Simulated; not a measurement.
# Calculated with an electronic-structure code: KAg2PS4, single run

Input:

```yaml
crystal:
  lattice:
    - [-3.340992, 3.340992, 4.106086]
    - [3.340992, -3.340992, 4.106086]
    - [3.340992, 3.340992, -4.106086]
  atoms:
    - { symbol: K, position: [0.5, 0.5, 0.0] }
    - { symbol: Ag, position: [0.75, 0.25, 0.5] }
    - { symbol: Ag, position: [0.25, 0.75, 0.5] }
    - { symbol: P, position: [0.0, 0.0, 0.0] }
    - { symbol: S, position: [0.32111, 0.32111, 0.36262] }
    - { symbol: S, position: [0.67889, 0.04151, 0.0] }
    - { symbol: S, position: [0.95849, 0.95849, 0.63738] }
    - { symbol: S, position: [0.04151, 0.67889, 0.0] }
  symmetry: { tolerance: 0.0003 }
kpoints:
  mp_grid: { grid: [4, 4, 4], shift: [0, 0, 0] }
magnetization:
  spin_polarized: false
scf:
  occupations: { method: fermi_dirac }
hamiltonian:
  pseudopotentials: { kind: paw }
  xc: pbe
basis:
  ecutwfc: "800 eV"
output:
  forces: true
  stress: true
  eigenvalues: true
  write_density: true
  write_potential: true
  elf: true
  volumetric_format: npy
```

The command:

```bash
dft run input.yaml --threads 1 --pin off --max-ram 2560MiB --backend cpu --events-out ev --progress --plain --runs-dir out
```

Origin of the cell: a database entry, scaled a little.

The smearing width isn't typed, so it takes its default of 0.1 eV.

Output (shortened):

```
SCF iter   1: F=—  HF=-21086.687460 eV  Δρ=1.16e-3  dr2=1.63e-3
SCF iter   2: F=—  HF=-21086.687835 eV  Δρ=6.22e-4  dr2=6.92e-4
SCF iter   3: F=—  HF=-21086.688092 eV  Δρ=3.38e-4  dr2=1.31e-4
SCF iter   4: F=—  HF=-21086.688320 eV  Δρ=9.06e-5  dr2=1.37e-5
SCF iter   5: F=—  HF=-21086.688508 eV  Δρ=4.04e-5  dr2=5.46e-6
SCF iter   6: F=—  HF=-21086.688509 eV  Δρ=1.05e-5  dr2=2.63e-7
SCF iter   7: F=-21086.688509 eV  HF=-21086.688509 eV  Δρ=2.74e-6  dr2=2.38e-8
SCF 1 converged in 7 iterations: F = -21086.688509 eV  dr2 = 2.38e-8
SCF converged after 7 iterations
Free energy (F): -21086.688509 eV
Harris-Foulkes:  -21086.688509 eV  (|F-HF|=4.33e-10)
Internal energy: -21086.688219 eV  (E = F + TS)
E sigma→0 (E₀):  -21086.688364 eV
Entropy (-TS):   -0.000290 eV (-0.036 meV/atom)
Fermi energy:    7.489446 eV
--- Per-component energies (eV) ---
  E_band       = -902.836289
  E_kinetic    = 1811.826659
  E_local      = -8243.088148  (includes V_loc(G=0)·N_el)
  E_nonlocal   = 322.864458
  E_hartree    = 3567.307709
  E_xc         = -954.353833
  E_vxc        = -1044.343935  (∫ρ·V_xc dr)
  E_paw        = -11559.912371  (= ΣΔE_a)
  E_vpaw       = -884.705775  (= ΣTr[D̂ρ^β])
  E_aug_tail   = -0.000030  (compensation charges beyond the density's cutoff)
  E_ewald      = -6031.332662
  E_smearing   = -0.000290  (= −TS)
  Σ components = -21086.688509   (vs F -21086.688509, Δ=0.00e0)
--- Forces (eV/Å), atoms counted from 1 ---
  atom   1  K      0.000000     0.000000    -0.000000
  atom   2  Ag     0.000000     0.000000     0.000000
  atom   3  Ag     0.000000    -0.000000     0.000000
  atom   4  P     -0.000000     0.000000     0.000000
  atom   5  S      0.079471     0.079471     0.119847
  atom   6  S      0.079471    -0.079471    -0.119847
  atom   7  S     -0.079471    -0.079471     0.119847
  atom   8  S     -0.079471     0.079471    -0.119847
  max |Σ_I F_I| component: 4.16e-17 eV/Å
--- Stress (GPa, compression-positive) ---
        0.487199      -0.000000       0.000000
        0.000000       0.487199       0.000000
       -0.000000      -0.000000       1.235959
  P = ⅓ Tr σ = 0.7368 GPa (7.368 kbar)
```

It ran for 16 s on 1 thread of AMD EPYC 9R14 (Zen 4), on a shared host, peak memory 0.72 GiB, from the program's own first density.
